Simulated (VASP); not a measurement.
# Sb2Ru (Pnnm) in VASP: notebook

One crystal, Sb2Ru, is run at these levels: PBE, LDA, r2SCAN; tasks: band structure.

All numbers are computed with VASP 6.6.1; they aren't measurements. Logs are shortened: lines on timing, memory, paths and dates and some standing lists are left out, and cuts for length are marked.

**Experimental background.**

From “Huge Thermoelectric Power Factor: FeSb2 versus FeAs2 and RuSb2”, 2009, arxiv:0910.0784, for a bulk crystal of Sb2Ru: band gap 0.29 eV (from transport).

The runs below are set against these values where they give the same quantity.

### Step 1. Starting point

The structure is orthorhombic, space group Pnnm (No. 58). Conventional cell: a = 5.956 Å, b = 6.661 Å, c = 3.176 Å, α = 90.00°, β = 90.00°, γ = 90.00°. Around Sb (site symmetry m) lie 3 Ru at 2.61 to 2.65 Å and 1 Sb at 2.89 Å. Ru (site symmetry 2/m) has 6 Sb at 2.61 to 2.65 Å as nearest neighbours.

### Step 2. Band structure, PBE

Contents of INCAR:

```
PREC = Accurate
ENCUT = 520
EDIFF = 1E-6
ISMEAR = 1
SIGMA = 0.1
LREAL = False
LASPH = True
NELM = 80
ALGO = Normal
ISIF = 2
LWAVE = False
LCHARG = False
LMAXMIX = 4
GGA = PE
NBANDS = 33
KPAR = 2
```

Contents of KPOINTS:

```
Automatic mesh
0
Gamma
  6 6 12
```

Contents of POSCAR:

```
Sb2Ru                                   
1.0
    5.9564499236     -0.0000000000      0.0000000000
    0.0000000000      6.6605932902      0.0000000000
    0.0000000000      0.0000000000      3.1760563653
  Sb              Ru            
     4     2
Direct
     0.1824367166404084    0.3570493800558345    1.0000000000000000
     0.8175632833595916    0.6429506199441656    0.0000000000000000
     0.6824367166404084    0.1429506199441655    0.5000000000000000
     0.3175632833595916    0.8570493800558344    0.5000000000000000
     0.0000000000000000    0.0000000000000000    0.0000000000000000
     0.5000000000000000    0.5000000000000000    0.5000000000000000
```

Contents of KPOINTS_OPT:

```
explicit points
258
Reciprocal
 0.0000000000  0.0000000000  0.0000000000 1
 0.0000000000  0.0000000000  0.0357142857 1
 0.0000000000  0.0000000000  0.0714285714 1
 0.0000000000  0.0000000000  0.1071428571 1
 0.0000000000  0.0000000000  0.1428571429 1
 0.0000000000  0.0000000000  0.1785714286 1
[... 250 lines left out ...]
 0.0000000000  0.0000000000  0.5177083700 1
 0.0000000000  0.0000000000  0.4822916300 1
```

Potentials or basis: VASP PAW PBE potentials, release 64 (Sb, Ru_pv).

Started as:

```console
> cat potpaw_PBE.64/Sb/POTCAR potpaw_PBE.64/Ru_pv/POTCAR > POTCAR
> mpirun -np 2 vasp_std > vasp.out
```

OUTCAR:

```text
PREC = Accurate
   ENCUT = 520
   EDIFF = 1E-6
   ISMEAR = 1
   LREAL = False
   LASPH = True
   NELM = 80
   ISIF = 2
   GGA = PE

 ion  position               nearest neighbor table
   1  0.182  0.357  0.000-   5 2.61   6 2.65   6 2.65   2 2.89   3 3.66   3 3.66   3 3.66   3 3.66
                             4 3.78   4 3.78   4 3.78   4 3.78
   2  0.818  0.643  0.000-   5 2.61   6 2.65   6 2.65   1 2.89   4 3.66   4 3.66   4 3.66   4 3.66
                             3 3.78   3 3.78   3 3.78   3 3.78
   3  0.682  0.143  0.500-   6 2.61   5 2.65   5 2.65   4 2.89   1 3.66   1 3.66   1 3.66   1 3.66
                             2 3.78   2 3.78   2 3.78   2 3.78
   4  0.318  0.857  0.500-   6 2.61   5 2.65   5 2.65   3 2.89   2 3.66   2 3.66   2 3.66   2 3.66
                             1 3.78   1 3.78   1 3.78   1 3.78
   5  0.000  0.000  0.000-   1 2.61   2 2.61   3 2.65   4 2.65   3 2.65   4 2.65
   6  0.500  0.500  0.500-   3 2.61   4 2.61   1 2.65   2 2.65   1 2.65   2 2.65

  LATTYP: Found a simple orthorhombic cell.
 ALAT       =     3.1760563653
 B/A-ratio  =     1.8754232414
 C/A-ratio  =     2.0971269159

  Lattice vectors:

 A1 = (   0.0000000000,   0.0000000000,   3.1760563653)
 A2 = (   5.9564499236,   0.0000000000,   0.0000000000)
 A3 = (   0.0000000000,   6.6605932902,   0.0000000000)

Analysis of symmetry for initial positions (statically):
=====================================================================
 Subroutine PRICEL returns:
 Original cell was already a primitive cell.

 Routine SETGRP: Setting up the symmetry group for a
 simple orthorhombic supercell.

 Subroutine GETGRP returns: Found  8 space group operations
 (whereof  4 operations were pure point group operations)
 out of a pool of  8 trial point group operations.

The static configuration has the point symmetry C_2h.
 The point group associated with its full space group is D_2h.

Analysis of symmetry for dynamics (positions and initial velocities):
=====================================================================
 Subroutine PRICEL returns:
 Original cell was already a primitive cell.

 Routine SETGRP: Setting up the symmetry group for a
 simple orthorhombic supercell.

 Subroutine GETGRP returns: Found  8 space group operations
 (whereof  4 operations were pure point group operations)
 out of a pool of  8 trial point group operations.

The dynamic configuration has the point symmetry C_2h.
 The point group associated with its full space group is D_2h.

 Subroutine INISYM returns: Found  8 space group operations
 (whereof  4 operations are pure point group operations),
 and found     1 'primitive' translations

----------------------------------------------------------------------------------------

                                     Primitive cell

  volume of cell :     126.0052

  direct lattice vectors                    reciprocal lattice vectors
     5.956449924  0.000000000  0.000000000     0.167885236  0.000000000  0.000000000
     0.000000000  6.660593290  0.000000000     0.000000000  0.150136776  0.000000000
     0.000000000  0.000000000  3.176056365     0.000000000  0.000000000  0.314855873

  length of vectors
     5.956449924  6.660593290  3.176056365     0.167885236  0.150136776  0.314855873

  position of ions in fractional coordinates (direct lattice)
     0.182436717  0.357049380  0.000000000
     0.817563283  0.642950620  0.000000000
     0.682436717  0.142950620  0.500000000
     0.317563283  0.857049380  0.500000000
     0.000000000  0.000000000  0.000000000
     0.500000000  0.500000000  0.500000000

  ion indices of the primitive-cell ions
   primitive index   ion index
                 1           1
                 2           2
                 3           3
                 4           4
                 5           5
                 6           6

----------------------------------------------------------------------------------------

 KPOINTS: Automatic mesh

Automatic generation of k-mesh.
 Grid dimensions read from file:
[... 56 lines left out ...]
  band No.  band energies     occupation
      1     -32.6161      2.00000
      2     -32.6144      2.00000
      3     -32.5752      2.00000
      4     -32.5741      2.00000
      5     -32.3547      2.00000
      6     -32.3518      2.00000
[... 25 lines left out ...]
     32      16.1722      0.00000
     33      16.2906      0.00000

 k-point     3 :       0.3333    0.0000    0.0000
  band No.  band energies     occupation
      1     -32.6157      2.00000
      2     -32.6148      2.00000
      3     -32.5750      2.00000
      4     -32.5743      2.00000
      5     -32.3541      2.00000
      6     -32.3524      2.00000
[... 25 lines left out ...]
     32      15.7257      0.00000
     33      16.0208      0.00000

 k-point     4 :       0.5000    0.0000    0.0000
  band No.  band energies     occupation
      1     -32.6153      2.00000
      2     -32.6153      2.00000
      3     -32.5747      2.00000
      4     -32.5747      2.00000
      5     -32.3533      2.00000
      6     -32.3533      2.00000
[... 25 lines left out ...]
     32      15.4877      0.00000
     33      15.8187      0.00000

 k-point     5 :       0.0000    0.1667    0.0000
  band No.  band energies     occupation
      1     -32.6161      2.00000
      2     -32.6144      2.00000
      3     -32.5752      2.00000
      4     -32.5741      2.00000
      5     -32.3547      2.00000
      6     -32.3518      2.00000
[... 604 lines left out ...]
 k-point    22 :       0.1667    0.1667    0.0833
  band No.  band energies     occupation
      1     -32.6149      2.00000
      2     -32.6135      2.00000
      3     -32.5822      2.00000
      4     -32.5813      2.00000
      5     -32.3538      2.00000
      6     -32.3514      2.00000
[... 25 lines left out ...]
     32      15.2432      0.00000
     33      16.7732      0.00000

 k-point    23 :       0.3333    0.1667    0.0833
  band No.  band energies     occupation
      1     -32.6146      2.00000
      2     -32.6138      2.00000
      3     -32.5820      2.00000
      4     -32.5815      2.00000
      5     -32.3533      2.00000
      6     -32.3519      2.00000
[... 25 lines left out ...]
     32      14.8967      0.00000
     33      15.6775      0.00000

 k-point    24 :       0.5000    0.1667    0.0833
  band No.  band energies     occupation
      1     -32.6143      2.00000
      2     -32.6143      2.00000
      3     -32.5817      2.00000
      4     -32.5817      2.00000
      5     -32.3526      2.00000
      6     -32.3526      2.00000
[... 25 lines left out ...]
     32      14.5449      0.00000
     33      15.6714      0.00000

 [... further k-points ...]

------------------------ aborting loop because EDIFF is reached ----------------------------------------

  FORCE on cell =-STRESS in cart. coord.  units (eV):
  Direction    XX          YY          ZZ          XY          YZ          ZX
  --------------------------------------------------------------------------------------
  -------------------------------------------------------------------------------------
  Total        3.9650762      3.9831734      3.6271396      0.0000000      0.0000000      0.0000000
  in kB       50.4165948     50.6467038     46.1196756      0.0000000      0.0000000      0.0000000
  external PRESSURE =      49.0609914 kB  Pullay stress =       0.0000000 kB

 VOLUME and BASIS-vectors are now :
 -----------------------------------------------------------------------------
  energy-cutoff  :      520.00
  volume of cell :      126.01
      direct lattice vectors                 reciprocal lattice vectors
     5.956449924  0.000000000  0.000000000     0.167885236  0.000000000  0.000000000
     0.000000000  6.660593290  0.000000000     0.000000000  0.150136776  0.000000000
     0.000000000  0.000000000  3.176056365     0.000000000  0.000000000  0.314855873

 POSITION                                       TOTAL-FORCE (eV/Angst)
 -----------------------------------------------------------------------------------
      1.08668      2.37816      0.00000        -0.087639      0.020245      0.000000
      4.86977      4.28243      0.00000         0.087639     -0.020245      0.000000
      4.06490      0.95214      1.58803        -0.087639     -0.020245      0.000000
      1.89155      5.70846      1.58803         0.087639      0.020245      0.000000
      0.00000      0.00000      0.00000         0.000000      0.000000      0.000000
      2.97822      3.33030      1.58803         0.000000      0.000000      0.000000
 -----------------------------------------------------------------------------------
    total drift:                                0.000000     -0.000000     -0.000000

  FREE ENERGIE OF THE ION-ELECTRON SYSTEM (eV)
  ---------------------------------------------------
  free  energy   TOTEN  =       -36.3469178576 eV

  energy  without entropy=      -36.3472834823  energy(sigma->0) =      -36.34703973
```

Wall time 5 min (2 MPI ranks of AMD EPYC 9R45 (Zen 5), shared host); peak memory 0.67 GiB.

What came out:

* Free energy: -36.3469 eV
* Pressure: 4.9 GPa
* Largest force: 0.090 eV/Å
* Band gap along the path: none (metal or under the smearing width)

Forces in eV/Å, atoms in the order of the input:
```
Sb  -0.088  0.020  0.000
Sb   0.088 -0.020  0.000
Sb  -0.088 -0.020  0.000
Sb   0.088  0.020  0.000
Ru   0.000  0.000  0.000
Ru   0.000  0.000  0.000
```

Levels at the corners of the path, in eV from the Fermi level:
```csv
point,band 21,band 22,band 23,band 24,band 25,band 26,band 27,band 28
Γ,-1.22,-0.75,-0.73,-0.71,1.71,2.42,3.45,3.92
X,-1.44,-1.44,-0.74,-0.74,0.57,0.57,1.93,1.93
X,-1.44,-1.44,-0.74,-0.74,0.57,0.57,1.93,1.93
S,-1.59,-1.59,-0.99,-0.99,0.96,0.96,1.88,1.88
S,-1.59,-1.59,-0.99,-0.99,0.96,0.96,1.88,1.88
Y,-0.82,-0.82,-0.80,-0.80,2.77,2.77,3.93,3.93
Y,-0.82,-0.82,-0.80,-0.80,2.77,2.77,3.93,3.93
Γ,-1.22,-0.75,-0.73,-0.71,1.71,2.42,3.45,3.92
Γ,-1.22,-0.75,-0.73,-0.71,1.71,2.42,3.45,3.92
Z,-0.84,-0.84,-0.59,-0.59,2.32,2.32,2.85,2.85
Z,-0.84,-0.84,-0.59,-0.59,2.32,2.32,2.85,2.85
U,-1.80,-1.80,-0.22,-0.22,0.50,0.50,0.92,0.92
U,-1.80,-1.80,-0.22,-0.22,0.50,0.50,0.92,0.92
R,-1.66,-1.66,0.02,0.02,0.59,0.59,2.34,2.34
R,-1.66,-1.66,0.02,0.02,0.59,0.59,2.34,2.34
T,-0.91,-0.91,-0.73,-0.73,1.36,1.36,4.17,4.17
T,-0.91,-0.91,-0.73,-0.73,1.36,1.36,4.17,4.17
Z,-0.84,-0.84,-0.59,-0.59,2.32,2.32,2.85,2.85
Y,-0.82,-0.82,-0.80,-0.80,2.77,2.77,3.93,3.93
T,-0.91,-0.91,-0.73,-0.73,1.36,1.36,4.17,4.17
U,-1.80,-1.80,-0.22,-0.22,0.50,0.50,0.92,0.92
X,-1.44,-1.44,-0.74,-0.74,0.57,0.57,1.93,1.93
S,-1.59,-1.59,-0.99,-0.99,0.96,0.96,1.88,1.88
R,-1.66,-1.66,0.02,0.02,0.59,0.59,2.34,2.34
```

Caveat: spin-orbit coupling is left out, which moves the levels of the heavy elements.

(Part 1 of 2 ends here.)
